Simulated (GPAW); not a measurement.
# TiAl3 (Pm-3m) in GPAW: settings compared

Aim: see how the results for TiAl3 move with the level of theory and the settings. Levels: PBEsol+D3(BJ), PBEsol+D3(BJ)+ATM, PBEsol+D4. Tasks: relaxation of cell and atoms.

Program: GPAW 26.7.0. These are calculated values, not measurements. Logs are shortened: lines on timing, memory, paths and dates and some standing lists are left out, and cuts for length are marked. The log counts tension as positive stress, the text compression.

## Step 1: Starting point

Symmetry: Pm-3m, No. 221, cubic system. The conventional cell has a = 3.956 Å, b = 3.956 Å, c = 3.956 Å, α = 90.00°, β = 90.00°, γ = 90.00°. Around Ti (site symmetry m-3m) lie 12 Al at 2.80 Å. Al (site symmetry 4/mmm) is surrounded by 4 Ti at 2.80 Å and 8 Al at 2.80 Å.

The cell comes from a database or a generator and needn't be the stable form of this composition.

## Step 2: Relaxation of cell and atoms, PBEsol+D3(BJ)

Contents of run.py:

```python
from ase import Atoms
from ase.calculators.mixing import SumCalculator
from ase.filters import FrechetCellFilter
from ase.io import write
from ase.optimize import BFGS
from dftd3.ase import DFTD3
from gpaw import GPAW, PW, setup_paths

setup_paths.insert(0, '.')

atoms = Atoms(['Ti', 'Al', 'Al', 'Al'],
              cell=[[3.95567125, 0.0, 0.0],
                    [0.0, 3.95567125, 0.0],
                    [0.0, 0.0, 3.95567125]],
              scaled_positions=[[0.0, 0.0, 0.0],
                                [0.0, 0.5, 0.5],
                                [0.5, 0.0, 0.5],
                                [0.5, 0.5, 0.0]],
              pbc=True)

calc = GPAW(mode=PW(600),
            xc='PBEsol',
            kpts={'size': (7, 7, 7), 'gamma': True},
            occupations={'name': 'fermi-dirac', 'width': 0.05},
            nbands=23,
            convergence={'density': 1e-05, 'forces': 0.0001},
            maxiter=150,
            txt='gpaw.txt')
atoms.calc = SumCalculator([calc, DFTD3(method='pbesol', damping='d3bj')])
opt = BFGS(FrechetCellFilter(atoms), trajectory='relax.traj', logfile='-')
done = opt.run(fmax=0.02, steps=60)
calc.write('gs.gpw')
write('result.traj', atoms)
print('Converged:', done)
print('Cell:', atoms.cell.cellpar().round(4))
print('Volume:', round(atoms.get_volume(), 4))
print(atoms.get_scaled_positions().round(5))
```

Potentials or basis: PAW data sets generated in the run's folder for this functional, pw.

On the command line:

```bash
$ gpaw-setup -f PBEsol Al Ti
$ OMP_NUM_THREADS=1 python run.py
```

gpaw.txt:

```text
__  _  _
 | _ |_)|_||  |
 |__||  | ||/\| - 26.7.0

Input parameters:
  mode=PW(ecut=600.0),
  convergence={'density': 1e-05, 'forces': 0.0001},
  kpts=MonkhorstPack(size=(7, 7, 7), gamma=True),
  maxiter=150,
  nbands=23,
  occupations=Occupations(name='fermi-dirac', width=0.05),
  xc=XC(name='PBEsol')

Diagonalizing LCAO Hamiltonian
Converting LCAO to pw mode
   .---------.
  /|         |
 * |         |
 | |         |
 |Al         |
 | .--Al-----.
 |/    Al   /
 Ti--------*

Atoms  # Å, Bohr magnetons
|   | symbol |        x |        y |        z |    initial magnetic moments |
|---|--------|----------|----------|----------|-----------------------------|
| 0 |     Ti | 0.000000 | 0.000000 | 0.000000 | ( 0.0000,  0.0000,  0.0000) |
| 1 |     Al | 0.000000 | 1.977836 | 1.977836 | ( 0.0000,  0.0000,  0.0000) |
| 2 |     Al | 1.977836 | 0.000000 | 1.977836 | ( 0.0000,  0.0000,  0.0000) |
| 3 |     Al | 1.977836 | 1.977836 | 0.000000 | ( 0.0000,  0.0000,  0.0000) |

Unit cell  # Å
| periodic |        x |        y |        z |  lengths |    angles |
|----------|----------|----------|----------|----------|-----------|
|      yes | 3.955671 | 0.000000 | 0.000000 | 3.955671 | 90.000000 |
|      yes | 0.000000 | 3.955671 | 0.000000 | 3.955671 | 90.000000 |
|      yes | 0.000000 | 0.000000 | 3.955671 | 3.955671 | 90.000000 |

Number of symmetries: 48
Symmetry operations  # r_c * U_cc + t_c -> r_c
|    | kind |            matrix            |
|----|------|------------------------------|
|  0 |  E   |  1, 0, 0,  0, 1, 0,  0, 0, 1 |
|  1 |  σ   |  1, 0, 0,  0, 1, 0,  0, 0,-1 |
|  2 |  σ   |  1, 0, 0,  0, 0, 1,  0, 1, 0 |
|  3 |  C4  |  1, 0, 0,  0, 0, 1,  0,-1, 0 |
|  4 |  C4  |  1, 0, 0,  0, 0,-1,  0, 1, 0 |
|  5 |  σ   |  1, 0, 0,  0, 0,-1,  0,-1, 0 |
|  6 |  σ   |  1, 0, 0,  0,-1, 0,  0, 0, 1 |
|  7 |  C2  |  1, 0, 0,  0,-1, 0,  0, 0,-1 |
|  8 |  σ   |  0, 1, 0,  1, 0, 0,  0, 0, 1 |
|  9 |  C2  |  0, 1, 0,  1, 0, 0,  0, 0,-1 |
| 10 |  C3  |  0, 1, 0,  0, 0, 1,  1, 0, 0 |
| 11 |  S6  |  0, 1, 0,  0, 0, 1, -1, 0, 0 |
| 12 |  S6  |  0, 1, 0,  0, 0,-1,  1, 0, 0 |
| 13 |  C3  |  0, 1, 0,  0, 0,-1, -1, 0, 0 |
| 14 |  C4  |  0, 1, 0, -1, 0, 0,  0, 0, 1 |
| 15 |  S4  |  0, 1, 0, -1, 0, 0,  0, 0,-1 |
| 16 |  C3  |  0, 0, 1,  1, 0, 0,  0, 1, 0 |
| 17 |  S6  |  0, 0, 1,  1, 0, 0,  0,-1, 0 |
| 18 |  σ   |  0, 0, 1,  0, 1, 0,  1, 0, 0 |
| 19 |  C4  |  0, 0, 1,  0, 1, 0, -1, 0, 0 |
| 20 |  C2  |  0, 0, 1,  0,-1, 0,  1, 0, 0 |
| 21 |  S4  |  0, 0, 1,  0,-1, 0, -1, 0, 0 |
| 22 |  S6  |  0, 0, 1, -1, 0, 0,  0, 1, 0 |
| 23 |  C3  |  0, 0, 1, -1, 0, 0,  0,-1, 0 |
| 24 |  S6  |  0, 0,-1,  1, 0, 0,  0, 1, 0 |
| 25 |  C3  |  0, 0,-1,  1, 0, 0,  0,-1, 0 |
| 26 |  C4  |  0, 0,-1,  0, 1, 0,  1, 0, 0 |
| 27 |  σ   |  0, 0,-1,  0, 1, 0, -1, 0, 0 |
| 28 |  S4  |  0, 0,-1,  0,-1, 0,  1, 0, 0 |
| 29 |  C2  |  0, 0,-1,  0,-1, 0, -1, 0, 0 |
| 30 |  C3  |  0, 0,-1, -1, 0, 0,  0, 1, 0 |
| 31 |  S6  |  0, 0,-1, -1, 0, 0,  0,-1, 0 |
| 32 |  C4  |  0,-1, 0,  1, 0, 0,  0, 0, 1 |
| 33 |  S4  |  0,-1, 0,  1, 0, 0,  0, 0,-1 |
[... 180 lines left out ...]
Fermi level: 8.480
Eigenvalues  # (at kpt = [0.000, 0.000, 0.000])
| band index |      eig [eV] | occ [0-2] |
|------------|---------------|-----------|
|          0 |       -48.294 |     2.000 |
|        ... |               |           |
|          2 |       -24.713 |     2.000 |
|          3 |       -24.713 |     2.000 |
|          4 |        -2.421 |     2.000 |
|          5 |         5.298 |     2.000 |
|          6 |         5.298 |     2.000 |
|          7 |         6.236 |     2.000 |
[... 8 lines left out ...]
|         16 |        14.114 |     0.000 |
|         17 |        14.114 |     0.000 |
|        ... |               |           |
|         22 |        17.114 |     0.000 |

No gap
No difference between direct/indirect transitions

Stress tensor  # eV/Ang^3
|        x |        y |        z |
|----------|----------|----------|
| 0.002841 | 0.000000 | 0.000000 |
| 0.000000 | 0.002841 | 0.000000 |
| 0.000000 | 0.000000 | 0.002841 |

Forces  # eV/Ang
|       x |       y |       z |
|---------|---------|---------|
| 0.00000 | 0.00000 | 0.00000 |  # Ti   0
| 0.00000 | 0.00000 | 0.00000 |  # Al   1
| 0.00000 | 0.00000 | 0.00000 |  # Al   2
| 0.00000 | 0.00000 | 0.00000 |  # Al   3

Interpolating wave functions to new cell

         Al
            Al
              Al
       Ti

Atoms  # Å, Bohr magnetons
|   | symbol |         x |         y |         z |    initial magnetic moments |
|---|--------|-----------|-----------|-----------|-----------------------------|
| 0 |     Ti | -0.000000 | -0.000000 | -0.000000 | ( 0.0000,  0.0000,  0.0000) |
| 1 |     Al | -0.000000 |  1.974586 |  1.974586 | ( 0.0000,  0.0000,  0.0000) |
| 2 |     Al |  1.974586 | -0.000000 |  1.974586 | ( 0.0000,  0.0000,  0.0000) |
| 3 |     Al |  1.974586 |  1.974586 | -0.000000 | ( 0.0000,  0.0000,  0.0000) |

Unit cell  # Å
| periodic |         x |         y |         z |  lengths |    angles |
|----------|-----------|-----------|-----------|----------|-----------|
|      yes |  3.949172 | -0.000000 |  0.000000 | 3.949172 | 90.000000 |
|      yes | -0.000000 |  3.949172 | -0.000000 | 3.949172 | 90.000000 |
|      yes |  0.000000 | -0.000000 |  3.949172 | 3.949172 | 90.000000 |

Number of symmetries: 48
Symmetry operations  # r_c * U_cc + t_c -> r_c
|    | kind |            matrix            |
|----|------|------------------------------|
|  0 |  E   |  1, 0, 0,  0, 1, 0,  0, 0, 1 |
|  1 |  σ   |  1, 0, 0,  0, 1, 0,  0, 0,-1 |
|  2 |  σ   |  1, 0, 0,  0, 0, 1,  0, 1, 0 |
|  3 |  C4  |  1, 0, 0,  0, 0, 1,  0,-1, 0 |
|  4 |  C4  |  1, 0, 0,  0, 0,-1,  0, 1, 0 |
|  5 |  σ   |  1, 0, 0,  0, 0,-1,  0,-1, 0 |
|  6 |  σ   |  1, 0, 0,  0,-1, 0,  0, 0, 1 |
|  7 |  C2  |  1, 0, 0,  0,-1, 0,  0, 0,-1 |
|  8 |  σ   |  0, 1, 0,  1, 0, 0,  0, 0, 1 |
|  9 |  C2  |  0, 1, 0,  1, 0, 0,  0, 0,-1 |
| 10 |  C3  |  0, 1, 0,  0, 0, 1,  1, 0, 0 |
| 11 |  S6  |  0, 1, 0,  0, 0, 1, -1, 0, 0 |
| 12 |  S6  |  0, 1, 0,  0, 0,-1,  1, 0, 0 |
| 13 |  C3  |  0, 1, 0,  0, 0,-1, -1, 0, 0 |
| 14 |  C4  |  0, 1, 0, -1, 0, 0,  0, 0, 1 |
| 15 |  S4  |  0, 1, 0, -1, 0, 0,  0, 0,-1 |
| 16 |  C3  |  0, 0, 1,  1, 0, 0,  0, 1, 0 |
| 17 |  S6  |  0, 0, 1,  1, 0, 0,  0,-1, 0 |
| 18 |  σ   |  0, 0, 1,  0, 1, 0,  1, 0, 0 |
| 19 |  C4  |  0, 0, 1,  0, 1, 0, -1, 0, 0 |
| 20 |  C2  |  0, 0, 1,  0,-1, 0,  1, 0, 0 |
| 21 |  S4  |  0, 0, 1,  0,-1, 0, -1, 0, 0 |
| 22 |  S6  |  0, 0, 1, -1, 0, 0,  0, 1, 0 |
| 23 |  C3  |  0, 0, 1, -1, 0, 0,  0,-1, 0 |
| 24 |  S6  |  0, 0,-1,  1, 0, 0,  0, 1, 0 |
| 25 |  C3  |  0, 0,-1,  1, 0, 0,  0,-1, 0 |
| 26 |  C4  |  0, 0,-1,  0, 1, 0,  1, 0, 0 |
| 27 |  σ   |  0, 0,-1,  0, 1, 0, -1, 0, 0 |
| 28 |  S4  |  0, 0,-1,  0,-1, 0,  1, 0, 0 |
| 29 |  C2  |  0, 0,-1,  0,-1, 0, -1, 0, 0 |
| 30 |  C3  |  0, 0,-1, -1, 0, 0,  0, 1, 0 |
| 31 |  S6  |  0, 0,-1, -1, 0, 0,  0,-1, 0 |
| 32 |  C4  |  0,-1, 0,  1, 0, 0,  0, 0, 1 |
| 33 |  S4  |  0,-1, 0,  1, 0, 0,  0, 0,-1 |
[... 179 lines left out ...]
Fermi level: 8.532
Eigenvalues  # (at kpt = [0.000, 0.000, 0.000])
| band index |      eig [eV] | occ [0-2] |
|------------|---------------|-----------|
|          0 |       -48.232 |     2.000 |
|        ... |               |           |
|          2 |       -24.653 |     2.000 |
|          3 |       -24.653 |     2.000 |
|          4 |        -2.399 |     2.000 |
|          5 |         5.338 |     2.000 |
|          6 |         5.338 |     2.000 |
|          7 |         6.283 |     2.000 |
[... 8 lines left out ...]
|         16 |        14.189 |     0.000 |
|         17 |        14.189 |     0.000 |
|        ... |               |           |
|         22 |        17.205 |     0.000 |

No gap
No difference between direct/indirect transitions

Stress tensor  # eV/Ang^3
|         x |         y |         z |
|-----------|-----------|-----------|
| -0.000603 |  0.000000 |  0.000000 |
|  0.000000 | -0.000603 |  0.000000 |
|  0.000000 |  0.000000 | -0.000603 |

Forces  # eV/Ang
|       x |        y |       z |
|---------|----------|---------|
| 0.00000 |  0.00000 | 0.00000 |  # Ti   0
| 0.00000 |  0.00000 | 0.00000 |  # Al   1
| 0.00000 | -0.00000 | 0.00000 |  # Al   2
| 0.00000 |  0.00000 | 0.00000 |  # Al   3

Interpolating wave functions to new cell

         Al
            Al
              Al
       Ti

Atoms  # Å, Bohr magnetons
|   | symbol |         x |         y |         z |    initial magnetic moments |
|---|--------|-----------|-----------|-----------|-----------------------------|
| 0 |     Ti | -0.000000 |  0.000000 | -0.000000 | ( 0.0000,  0.0000,  0.0000) |
| 1 |     Al |  0.000000 |  1.948842 |  1.948842 | ( 0.0000,  0.0000,  0.0000) |
| 2 |     Al |  1.948842 | -0.000000 |  1.948842 | ( 0.0000,  0.0000,  0.0000) |
| 3 |     Al |  1.948842 |  1.948842 | -0.000000 | ( 0.0000,  0.0000,  0.0000) |

Unit cell  # Å
| periodic |        x |         y |         z |  lengths |    angles |
|----------|----------|-----------|-----------|----------|-----------|
|      yes | 3.897684 |  0.000000 |  0.000000 | 3.897684 | 90.000000 |
|      yes | 0.000000 |  3.897684 | -0.000000 | 3.897684 | 90.000000 |
|      yes | 0.000000 | -0.000000 |  3.897684 | 3.897684 | 90.000000 |

Number of symmetries: 48
Symmetry operations  # r_c * U_cc + t_c -> r_c
|    | kind |            matrix            |
|----|------|------------------------------|
|  0 |  E   |  1, 0, 0,  0, 1, 0,  0, 0, 1 |
|  1 |  σ   |  1, 0, 0,  0, 1, 0,  0, 0,-1 |
|  2 |  σ   |  1, 0, 0,  0, 0, 1,  0, 1, 0 |
|  3 |  C4  |  1, 0, 0,  0, 0, 1,  0,-1, 0 |
|  4 |  C4  |  1, 0, 0,  0, 0,-1,  0, 1, 0 |
|  5 |  σ   |  1, 0, 0,  0, 0,-1,  0,-1, 0 |
|  6 |  σ   |  1, 0, 0,  0,-1, 0,  0, 0, 1 |
|  7 |  C2  |  1, 0, 0,  0,-1, 0,  0, 0,-1 |
|  8 |  σ   |  0, 1, 0,  1, 0, 0,  0, 0, 1 |
|  9 |  C2  |  0, 1, 0,  1, 0, 0,  0, 0,-1 |
| 10 |  C3  |  0, 1, 0,  0, 0, 1,  1, 0, 0 |
| 11 |  S6  |  0, 1, 0,  0, 0, 1, -1, 0, 0 |
| 12 |  S6  |  0, 1, 0,  0, 0,-1,  1, 0, 0 |
| 13 |  C3  |  0, 1, 0,  0, 0,-1, -1, 0, 0 |
| 14 |  C4  |  0, 1, 0, -1, 0, 0,  0, 0, 1 |
| 15 |  S4  |  0, 1, 0, -1, 0, 0,  0, 0,-1 |
| 16 |  C3  |  0, 0, 1,  1, 0, 0,  0, 1, 0 |
| 17 |  S6  |  0, 0, 1,  1, 0, 0,  0,-1, 0 |
| 18 |  σ   |  0, 0, 1,  0, 1, 0,  1, 0, 0 |
| 19 |  C4  |  0, 0, 1,  0, 1, 0, -1, 0, 0 |
| 20 |  C2  |  0, 0, 1,  0,-1, 0,  1, 0, 0 |
| 21 |  S4  |  0, 0, 1,  0,-1, 0, -1, 0, 0 |
| 22 |  S6  |  0, 0, 1, -1, 0, 0,  0, 1, 0 |
| 23 |  C3  |  0, 0, 1, -1, 0, 0,  0,-1, 0 |
| 24 |  S6  |  0, 0,-1,  1, 0, 0,  0, 1, 0 |
| 25 |  C3  |  0, 0,-1,  1, 0, 0,  0,-1, 0 |
| 26 |  C4  |  0, 0,-1,  0, 1, 0,  1, 0, 0 |
| 27 |  σ   |  0, 0,-1,  0, 1, 0, -1, 0, 0 |
| 28 |  S4  |  0, 0,-1,  0,-1, 0,  1, 0, 0 |
| 29 |  C2  |  0, 0,-1,  0,-1, 0, -1, 0, 0 |
| 30 |  C3  |  0, 0,-1, -1, 0, 0,  0, 1, 0 |
| 31 |  S6  |  0, 0,-1, -1, 0, 0,  0,-1, 0 |
| 32 |  C4  |  0,-1, 0,  1, 0, 0,  0, 0, 1 |
| 33 |  S4  |  0,-1, 0,  1, 0, 0,  0, 0,-1 |
[... 179 lines left out ...]
Fermi level: 8.947
Eigenvalues  # (at kpt = [0.000, 0.000, 0.000])
| band index |      eig [eV] | occ [0-2] |
|------------|---------------|-----------|
|          0 |       -47.728 |     2.000 |
|        ... |               |           |
|          2 |       -24.161 |     2.000 |
|          3 |       -24.161 |     2.000 |
|          4 |        -2.224 |     2.000 |
|          5 |         5.661 |     2.000 |
|          6 |         5.661 |     2.000 |
|          7 |         6.661 |     2.000 |
[... 8 lines left out ...]
|         16 |        14.800 |     0.000 |
|         17 |        14.800 |     0.000 |
|        ... |               |           |
|         22 |        17.951 |     0.000 |

No gap
No difference between direct/indirect transitions

Stress tensor  # eV/Ang^3
|         x |         y |         z |
|-----------|-----------|-----------|
| -0.030668 | -0.000000 | -0.000000 |
| -0.000000 | -0.030668 | -0.000000 |
| -0.000000 | -0.000000 | -0.030668 |

Forces  # eV/Ang
|       x |        y |        z |
|---------|----------|----------|
| 0.00000 |  0.00000 |  0.00000 |  # Ti   0
| 0.00000 |  0.00000 |  0.00000 |  # Al   1
| 0.00000 | -0.00000 |  0.00000 |  # Al   2
| 0.00000 |  0.00000 | -0.00000 |  # Al   3

# Writing to gs.gpw (mode='')
```

It took 45 s on 1 thread of Arm Neoverse V2, shared host; peak memory 0.2 GiB.

Results:

```yaml
Free_energy: -22.6231 eV
Relaxed_volume: 14.80 Å³/atom
Relaxed_cell: a = 3.898 Å, b = 3.898 Å, c = 3.898 Å, α = 90.00°, β = 90.00°, γ = 90.00°
Space_group_after_relaxing_to_0.05_Å: Pm-3m (No. 221)
Energy_gained_by_relaxing: 9.0 meV/atom
Ionic_steps: 3
Pressure_after_relaxing: 0.2 GPa
Band_gap_on_the_k_mesh: none (metal or under the smearing width)
Dispersion_energy_per_atom: -0.430 eV
```

Step by step:
| step | energy change (eV) | largest force (eV/Å) | pressure (GPa) | volume (Å³) |
| --- | --- | --- | --- | --- |
| 1 | 0.0000 | 0.0000 | -4.77 | 61.90 |
| 2 | -0.0082 | 0.0000 | -4.26 | 61.59 |
| 3 | -0.0360 | 0.0000 | 0.21 | 59.21 |

Final structure:
```
CELL_PARAMETERS angstrom
3.89768 0.00000 0.00000
0.00000 3.89768 0.00000
0.00000 0.00000 3.89768
ATOMIC_POSITIONS crystal
Ti 0.00000 0.00000 0.00000
Al 0.00000 0.50000 0.50000
Al 0.50000 0.00000 0.50000
Al 0.50000 0.50000 0.00000
```

Levels at points of the mesh, in eV from the Fermi level:
```
           k point  band 7  band 8  band 9  band 10  band 11  band 12  band 13  band 14
(0.00, 0.00, 0.00)   -3.29   -2.29   -2.29    -2.29     0.08     0.08     0.08     0.59
```

Caveat: the real-space grid changes only in steps as the cell moves; pairwise dispersion overbinds metals, which lowers pressure and volume.

## Step 3: Relaxation of cell and atoms, PBEsol+D3(BJ)+ATM

run.py, as its differences from that of step 2:

```diff
@@ -28,3 +28,3 @@
             txt='gpaw.txt')
-atoms.calc = SumCalculator([calc, DFTD3(method='pbesol', damping='d3bj')])
+atoms.calc = SumCalculator([calc, DFTD3(damping='d3bj', params_tweaks=dict(method='pbesol', atm=True))])
 opt = BFGS(FrechetCellFilter(atoms), trajectory='relax.traj', logfile='-')
```

Potentials or basis: PAW data sets generated in the run's folder for this functional, pw.

On the command line:

```bash
$ gpaw-setup -f PBEsol Al Ti
$ OMP_NUM_THREADS=1 python run.py
```

Run time: 46 s. Hardware: 1 thread of Arm Neoverse V2, shared host; peak memory 0.2 GiB.

The run converged. Its results:

- Free energy: -22.4925 eV
- Relaxed volume: 14.89 Å³/atom
- Relaxed cell: a = 3.906 Å, b = 3.906 Å, c = 3.906 Å, α = 90.00°, β = 90.00°, γ = 90.00°
- Space group after relaxing (to 0.05 Å): Pm-3m (No. 221)
- Energy gained by relaxing: 6.7 meV/atom
- Ionic steps: 3
- Pressure after relaxing: 0.2 GPa
- Band gap on the k mesh: none (metal or under the smearing width)
- Dispersion energy per atom: -0.395 eV

The path:
```tsv
step	energy change (eV)	largest force (eV/Å)	pressure (GPa)	volume (Å³)
1	0.0000	0.0000	-4.15	61.90
2	-0.0061	0.0000	-3.70	61.63
3	-0.0266	0.0000	0.16	59.58
```

Final structure:
```
Ti Al
1.0
     3.90568    0.00000    0.00000
     0.00000    3.90568    0.00000
     0.00000    0.00000    3.90568
Ti Al
1 3
Direct
  0.00000 0.00000 0.00000
  0.00000 0.50000 0.50000
  0.50000 0.00000 0.50000
  0.50000 0.50000 0.00000
```

Levels at points of the mesh, in eV from the Fermi level:
```csv
k point,band 8,band 9,band 10,band 11,band 12,band 13
"(0.00, 0.00, 0.00)",-2.28,-2.28,-2.28,0.08,0.08,0.08
```

Caveat: the real-space grid changes only in steps as the cell moves; pairwise dispersion overbinds metals, which lowers pressure and volume.

## Step 4: Relaxation of cell and atoms, PBEsol+D4

run.py, as its differences from that of step 3:

```diff
@@ -5,3 +5,3 @@
 from ase.optimize import BFGS
-from dftd3.ase import DFTD3
+from dftd4.ase import DFTD4
 from gpaw import GPAW, PW, setup_paths
@@ -28,3 +28,3 @@
             txt='gpaw.txt')
-atoms.calc = SumCalculator([calc, DFTD3(damping='d3bj', params_tweaks=dict(method='pbesol', atm=True))])
+atoms.calc = SumCalculator([calc, DFTD4(method='pbesol')])
 opt = BFGS(FrechetCellFilter(atoms), trajectory='relax.traj', logfile='-')
```

On the command line:

```bash
$ gpaw-setup -f PBEsol Al Ti
$ OMP_NUM_THREADS=1 python run.py
```

It took 46 s on 1 thread of Arm Neoverse V2, shared host; peak memory 0.2 GiB.

It converged, with:

```yaml
Free_energy: -21.7229 eV
Relaxed_volume: 15.14 Å³/atom
Relaxed_cell: a = 3.927 Å, b = 3.927 Å, c = 3.927 Å, α = 90.00°, β = 90.00°, γ = 90.00°
Space_group_after_relaxing_to_0.05_Å: Pm-3m (No. 221)
Energy_gained_by_relaxing: 2.0 meV/atom
Ionic_steps: 3
Pressure_after_relaxing: 0.1 GPa
Band_gap_on_the_k_mesh: none (metal or under the smearing width)
Dispersion_energy_per_atom: -0.197 eV
```

The path:
```csv
step,energy change (eV),largest force (eV/Å),pressure (GPa),volume (Å³)
1,0.0000,0.0000,-2.37,61.90
2,-0.0020,0.0000,-2.11,61.74
3,-0.0079,0.0000,0.05,60.57
```

Final structure:
```
Ti Al
1.0
     3.92728    0.00000    0.00000
     0.00000    3.92728    0.00000
     0.00000    0.00000    3.92728
Ti Al
1 3
Direct
  0.00000 0.00000 0.00000
  0.00000 0.50000 0.50000
  0.50000 0.00000 0.50000
  0.50000 0.50000 0.00000
```

Levels at points of the mesh, in eV from the Fermi level:
| k point | band 7 | band 8 | band 9 | band 10 | band 11 | band 12 | band 13 | band 14 |
| --- | --- | --- | --- | --- | --- | --- | --- | --- |
| (0.00, 0.00, 0.00) | -3.23 | -2.27 | -2.27 | -2.27 | 0.08 | 0.08 | 0.08 | 0.61 |

Caveat: the real-space grid changes only in steps as the cell moves; pairwise dispersion overbinds metals, which lowers pressure and volume.

## Step 5: The runs side by side

```tsv
level	gap on the mesh (eV)	pressure (GPa)	relaxed volume (Å³/atom)
PBEsol+D3(BJ)	none	0.2	14.80
PBEsol+D3(BJ)+ATM	none	0.2	14.89
PBEsol+D4	none	0.1	15.14
```

Alike in all rows: task relaxation of cell and atoms; potentials or basis PAW data sets generated in the run's folder for this functional, pw; no spin polarisation; cell relaxed; k mesh 7 × 7 × 7; cutoff (eV) 600; smearing fermi-dirac 0.05 eV.

Caveats: the real-space grid changes only in steps as the cell moves; pairwise dispersion overbinds metals, which lowers pressure and volume.

Absolute energies hang on the potentials; compare differences alone.
